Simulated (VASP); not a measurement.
# CdTe (P6_3mc) in VASP: reference runs, part 2 of 2

VASP 6.6.1. Earlier steps stand in the parts before.

## (3) Equation of state, PBEsol, 33.21 Å³/atom (volume scaled by 0.94)

Input file INCAR:

```
SYSTEM = CdTe
  PREC = Accurate
  ENCUT = 520
  EDIFF = 1E-7
  ISMEAR = -1
  SIGMA = 0.05
  LREAL = .FALSE.
  LASPH = .TRUE.
  NELM = 80
  ALGO = Normal
  ISIF = 2
  LWAVE = .FALSE.
  LCHARG = .FALSE.
  GGA = PS
  NBANDS = 26
```

Input file KPOINTS:

```
Automatic mesh
0
G
  7 7 4
  0 0 0
```

Input file POSCAR:

```
CdTe
1.0
    4.5386841422      0.0000000000      0.0000000000
   -2.2693420711      3.9306157669      0.0000000000
    0.0000000000      0.0000000000      7.4472369560
Te Cd
2 2
Direct
    0.6666666667      0.3333333333      0.8746354400
    0.3333333333      0.6666666667      0.3746354400
    0.6666666667      0.3333333333      0.5003645600
    0.3333333333      0.6666666667      0.0003645600
```

Potentials or basis: VASP PAW PBE potentials, release 64 (Te, Cd).

The run is started by

```sh
$ cat potpaw_PBE.64/Te/POTCAR potpaw_PBE.64/Cd/POTCAR > POTCAR
$ mpirun -np 1 vasp_std > vasp.out
```

Results (log left out):

* Free energy: -10.9456 eV
* Pressure: 1.4 GPa
* Largest force: 0.004 eV/Å
* Band gap on the k mesh: 0.78 eV, direct

Caveat: the PAW data sets were made with another functional, which shifts forces and pressure a little; spin-orbit coupling is left out, which moves the levels of the heavy elements.

## (4) Equation of state, PBEsol, 33.92 Å³/atom (volume scaled by 0.96)

INCAR is that of step 3.

KPOINTS is that of step 3.

Input file POSCAR:

```
CdTe
1.0
    4.5706477597      0.0000000000      0.0000000000
   -2.2853238799      3.9582970716      0.0000000000
    0.0000000000      0.0000000000      7.4996840146
Te Cd
2 2
Direct
    0.6666666667      0.3333333333      0.8746354400
    0.3333333333      0.6666666667      0.3746354400
    0.6666666667      0.3333333333      0.5003645600
    0.3333333333      0.6666666667      0.0003645600
```

The run is started by

```sh
$ cat potpaw_PBE.64/Te/POTCAR potpaw_PBE.64/Cd/POTCAR > POTCAR
$ mpirun -np 1 vasp_std > vasp.out
```

The run converged. Its results:

* Free energy: -10.9624 eV
* Pressure: 0.5 GPa
* Band gap on the k mesh: 0.71 eV, direct

Caveat: the PAW data sets were made with another functional, which shifts forces and pressure a little; spin-orbit coupling is left out, which moves the levels of the heavy elements.

## (5) Equation of state, PBEsol, 34.63 Å³/atom (volume scaled by 0.98)

INCAR is that of step 4.

KPOINTS is that of step 4.

Input file POSCAR:

```
CdTe
1.0
    4.6021704645      0.0000000000      0.0000000000
   -2.3010852323      3.9855965348      0.0000000000
    0.0000000000      0.0000000000      7.5514076078
Te Cd
2 2
Direct
    0.6666666667      0.3333333333      0.8746354400
    0.3333333333      0.6666666667      0.3746354400
    0.6666666667      0.3333333333      0.5003645600
    0.3333333333      0.6666666667      0.0003645600
```

Potentials or basis: VASP PAW PBE potentials, release 64 (Te, Cd).

The run is started by

```sh
$ cat potpaw_PBE.64/Te/POTCAR potpaw_PBE.64/Cd/POTCAR > POTCAR
$ mpirun -np 1 vasp_std > vasp.out
```

OUTCAR:

```text
SYSTEM = CdTe
   PREC = Accurate
   ENCUT = 520
   EDIFF = 1E-7
   ISMEAR = -1
   LREAL = .FALSE.
   LASPH = .TRUE.
   NELM = 80
   ISIF = 2
   GGA = PS

 Found     24 irreducible k-points:

 Following reciprocal coordinates:
            Coordinates               Weight
  0.000000  0.000000  0.000000      1.000000
  0.142857 -0.000000  0.000000      6.000000
  0.285714 -0.000000  0.000000      6.000000
  0.428571 -0.000000  0.000000      6.000000
  0.142857  0.142857  0.000000      6.000000
  0.285714  0.142857  0.000000     12.000000
[... 253 lines left out ...]
  Direction    XX          YY          ZZ          XY          YZ          ZX
  --------------------------------------------------------------------------------------
  -------------------------------------------------------------------------------------
  Total       -0.3166641     -0.3166641     -0.3407362      0.0000000      0.0000000      0.0000000
  in kB       -3.6629036     -3.6629036     -3.9413487      0.0000000      0.0000000      0.0000000
  external PRESSURE =      -3.7557187 kB  Pullay stress =       0.0000000 kB

 VOLUME and BASIS-vectors are now :
 -----------------------------------------------------------------------------
  energy-cutoff  :      520.00
  volume of cell :      138.51
      direct lattice vectors                 reciprocal lattice vectors
     4.602170465  0.000000000  0.000000000     0.217288779  0.125451735  0.000000000
    -2.301085232  3.985596535  0.000000000     0.000000000  0.250903470  0.000000000
     0.000000000  0.000000000  7.551407608     0.000000000  0.000000000  0.132425642

 POSITION                                       TOTAL-FORCE (eV/Angst)
 -----------------------------------------------------------------------------------
      2.30109      1.32853      6.60473         0.000000     -0.000000      0.001556
     -0.00000      2.65706      2.82902         0.000000      0.000000      0.001556
      2.30109      1.32853      3.77846        -0.000000      0.000000     -0.001556
     -0.00000      2.65706      0.00275         0.000000     -0.000000     -0.001556
 -----------------------------------------------------------------------------------
    total drift:                               -0.000000     -0.000000     -0.000574

  FREE ENERGIE OF THE ION-ELECTRON SYSTEM (eV)
  ---------------------------------------------------
  free  energy   TOTEN  =       -10.9632883499 eV

  energy  without entropy=      -10.9632672371  energy(sigma->0) =      -10.96327779
```

OSZICAR:

```text
N       E                     dE             d eps       ncg     rms          rms(c)
DAV:   1     0.223965467083E+03    0.22397E+03   -0.16169E+04  1248   0.121E+03
DAV:   2    -0.793651042340E+00   -0.22476E+03   -0.21769E+03  1374   0.291E+02
DAV:   3    -0.113467948711E+02   -0.10553E+02   -0.10508E+02  1492   0.642E+01
DAV:   4    -0.114770980470E+02   -0.13030E+00   -0.13024E+00  1604   0.618E+00
DAV:   5    -0.114784061045E+02   -0.13081E-02   -0.13080E-02  1436   0.640E-01    0.738E+00
DAV:   6    -0.109973185309E+02    0.48109E+00   -0.10293E+00  1328   0.101E+01    0.611E+00
DAV:   7    -0.109651859956E+02    0.32133E-01   -0.30869E-01  1368   0.280E+00    0.245E+00
DAV:   8    -0.109632258937E+02    0.19601E-02   -0.26150E-02  1320   0.160E+00    0.714E-01
DAV:   9    -0.109632924437E+02   -0.66550E-04   -0.27188E-03  1398   0.501E-01    0.198E-01
DAV:  10    -0.109632367210E+02    0.55723E-04   -0.44642E-04  1314   0.198E-01    0.766E-02
DAV:  11    -0.109632972405E+02   -0.60519E-04   -0.25321E-04  1428   0.106E-01    0.522E-02
DAV:  12    -0.109632888686E+02    0.83719E-05   -0.24143E-05  1388   0.422E-02    0.392E-02
DAV:  13    -0.109632892957E+02   -0.42708E-06   -0.10772E-06  1392   0.554E-03    0.410E-02
DAV:  14    -0.109632879570E+02    0.13386E-05   -0.14241E-05  1278   0.210E-02    0.103E-02
DAV:  15    -0.109632884300E+02   -0.47294E-06   -0.24987E-06  1402   0.904E-03    0.223E-02
DAV:  16    -0.109632883499E+02    0.80082E-07   -0.82098E-08   844   0.178E-03
   1 F= -.10963288E+02 E0= -.10963278E+02  d E =-.211128E-04
```

stdout:

```text
POSCAR found type information on POSCAR TeCd
 POSCAR found :  2 types and       4 ions
 scaLAPACK will be used
 -----------------------------------------------------------------------------
|                                                                             |
|                                                                             |
|     You enforced a specific xc type in the INCAR file but a different       |
|     I HOPE YOU KNOW WHAT YOU ARE DOING!                                     |
|                                                                             |
 -----------------------------------------------------------------------------

 LDA part: xc-table for (Slater+PW92), standard interpolation
 POSCAR, INCAR and KPOINTS ok, starting setup
 FFT: planning ... GRIDC
 FFT: planning ... GRID_SOFT
 FFT: planning ... GRID
 WAVECAR not read
 entering main loop
```

Results:

| Item | Value |
| --- | --- |
| Free energy | -10.9633 eV |
| Pressure | -0.4 GPa |
| Band gap on the k mesh | 0.65 eV, direct |

Caveat: the PAW data sets were made with another functional, which shifts forces and pressure a little; spin-orbit coupling is left out, which moves the levels of the heavy elements.

## (6) Equation of state, PBEsol, 36.04 Å³/atom (volume scaled by 1.02)

INCAR is that of step 5.

KPOINTS is that of step 5.

Input file POSCAR:

```
CdTe
1.0
    4.6639519369      0.0000000000      0.0000000000
   -2.3319759684      4.0391008593      0.0000000000
    0.0000000000      0.0000000000      7.6527808803
Te Cd
2 2
Direct
    0.6666666667      0.3333333333      0.8746354400
    0.3333333333      0.6666666667      0.3746354400
    0.6666666667      0.3333333333      0.5003645600
    0.3333333333      0.6666666667      0.0003645600
```

Potentials or basis: VASP PAW PBE potentials, release 64 (Te, Cd).

The run is started by

```sh
$ cat potpaw_PBE.64/Te/POTCAR potpaw_PBE.64/Cd/POTCAR > POTCAR
$ mpirun -np 1 vasp_std > vasp.out
```

Results (log left out):

| Item | Value |
| --- | --- |
| Free energy | -10.9242 eV |
| Pressure | -1.8 GPa |
| Largest force | 0.007 eV/Å |
| Band gap on the k mesh | 0.53 eV, direct |

Caveat: the PAW data sets were made with another functional, which shifts forces and pressure a little; spin-orbit coupling is left out, which moves the levels of the heavy elements.

## (7) Equation of state, PBEsol, 36.75 Å³/atom (volume scaled by 1.04)

INCAR is that of step 6.

KPOINTS is that of step 6.

Input file POSCAR:

```
CdTe
1.0
    4.6942381877      0.0000000000      0.0000000000
   -2.3471190938      4.0653295219      0.0000000000
    0.0000000000      0.0000000000      7.7024756551
Te Cd
2 2
Direct
    0.6666666667      0.3333333333      0.8746354400
    0.3333333333      0.6666666667      0.3746354400
    0.6666666667      0.3333333333      0.5003645600
    0.3333333333      0.6666666667      0.0003645600
```

The run is started by

```sh
$ cat potpaw_PBE.64/Te/POTCAR potpaw_PBE.64/Cd/POTCAR > POTCAR
$ mpirun -np 1 vasp_std > vasp.out
```

Results (log left out):

```
Free energy            : -10.8872 eV
Pressure               : -2.4 GPa
Largest force          : 0.010 eV/Å
Band gap on the k mesh : 0.47 eV, direct
```

Caveat: the PAW data sets were made with another functional, which shifts forces and pressure a little; spin-orbit coupling is left out, which moves the levels of the heavy elements.

## (8) Equation of state, PBEsol, 37.45 Å³/atom (volume scaled by 1.06)

INCAR is that of step 7.

KPOINTS is that of step 7.

Input file POSCAR:

```
CdTe
1.0
    4.7241386001      0.0000000000      0.0000000000
   -2.3620693001      4.0912240387      0.0000000000
    0.0000000000      0.0000000000      7.7515373323
Te Cd
2 2
Direct
    0.6666666667      0.3333333333      0.8746354400
    0.3333333333      0.6666666667      0.3746354400
    0.6666666667      0.3333333333      0.5003645600
    0.3333333333      0.6666666667      0.0003645600
```

The run is started by

```sh
$ cat potpaw_PBE.64/Te/POTCAR potpaw_PBE.64/Cd/POTCAR > POTCAR
$ mpirun -np 1 vasp_std > vasp.out
```

It converged, with:

```
Free energy            : -10.8404 eV
Pressure               : -2.9 GPa
Largest force          : 0.012 eV/Å
Band gap on the k mesh : 0.42 eV, direct
```

Caveat: the PAW data sets were made with another functional, which shifts forces and pressure a little; spin-orbit coupling is left out, which moves the levels of the heavy elements.

## (9) Equation of state, PBEsol

Potentials or basis: VASP PAW PBE potentials, release 64 (Te, Cd).

This step only gathers the single runs of the series.

Results:

```yaml
Equilibrium_volume: 34.31 Å³/atom
Bulk_modulus_at_fixed_shape_and_positions: 41 GPa
Pressure_derivative_of_the_bulk_modulus: 4.8
```

Energy against volume, from the lowest point:
| volume (Å³/atom) | energy (meV/atom) |
| --- | --- |
| 33.214 | 4.43 |
| 33.921 | 0.22 |
| 34.628 | 0.00 |
| 35.334 | 3.32 |
| 36.041 | 9.77 |
| 36.748 | 19.02 |
| 37.454 | 30.73 |

Caveat: the cell was scaled at fixed shape and fractional positions, which overstates the stiffness of a crystal with free parameters, most of all of layers and chains; the PAW data sets were made with another functional, which shifts forces and pressure a little. Spin-orbit coupling is left out, which matters for the levels of Te.
